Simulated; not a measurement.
The system is BaSi2.

```
Ba Si
1.0
     4.06203    0.00000    0.00000
    -2.03101    3.51782    0.00000
     0.00000    0.00000    5.40911
Ba Si
1 2
Direct
  0.00000 0.00000 0.00000
  0.33333 0.66667 0.43576
  0.66667 0.33333 0.56424
```

The cell is a database's computed one.

```yaml
Program: an electronic-structure code
Task: relaxation of cell and atoms
Functional: BLYP
Potentials_or_basis: built-in PAW
Cutoff: "420 eV (not typed: the program's choice for these potentials)"
k_mesh: 8 × 8 × 5
Occupations: fermi-dirac, width 0.05 eV
Spin: no spin polarisation
```

At the start: volume 25.76 Å³/atom.

Question: How do energy, volume and symmetry change on relaxing?

Answer: It ends after 5 steps and the volume is 27.52 Å³/atom (+6.8 %); space group P-3m1 (No. 164, to 0.05 Å).

Step by step:
| step | energy change (eV) | largest force (eV/Å) | volume (Å³) |
| --- | --- | --- | --- |
| 1 | 0.0000 | 0.2479 | 77.29 |
| 2 | -0.0435 | 0.2405 | 81.03 |
| 3 | -0.0561 | 0.0241 | 82.33 |
| 4 | -0.0565 | 0.0030 | 82.57 |
| 5 | -0.0571 | 0.0029 | 82.57 |

Final structure:
```
CELL_PARAMETERS angstrom
4.14635 0.00000 0.00000
-2.07318 3.59085 0.00000
0.00000 0.00000 5.54568
ATOMIC_POSITIONS crystal
Ba 0.00000 0.00000 0.00000
Si 0.33333 0.66667 0.42763
Si 0.66667 0.33333 0.57237
```

Caveat: the plane-wave basis is chosen anew once the cell has moved, so the energies of steps on either side of that aren't comparable; the PAW data sets come from PBE, with cores solved anew for the run's functional, which leaves a small shift of forces and pressure.

Timing: the BLYP cell relaxation behind this (3 atoms in its input) took 2.2 s of wall time on 2 threads of AMD EPYC 9R45 (Zen 5), with a peak memory of 0.44 GiB. Command: `dft run input.yaml --threads 2 --pin off --max-ram 5632MiB --backend cpu --events-out ev --progress --plain --runs-dir out`. The host was shared with other jobs. The program was a development build.
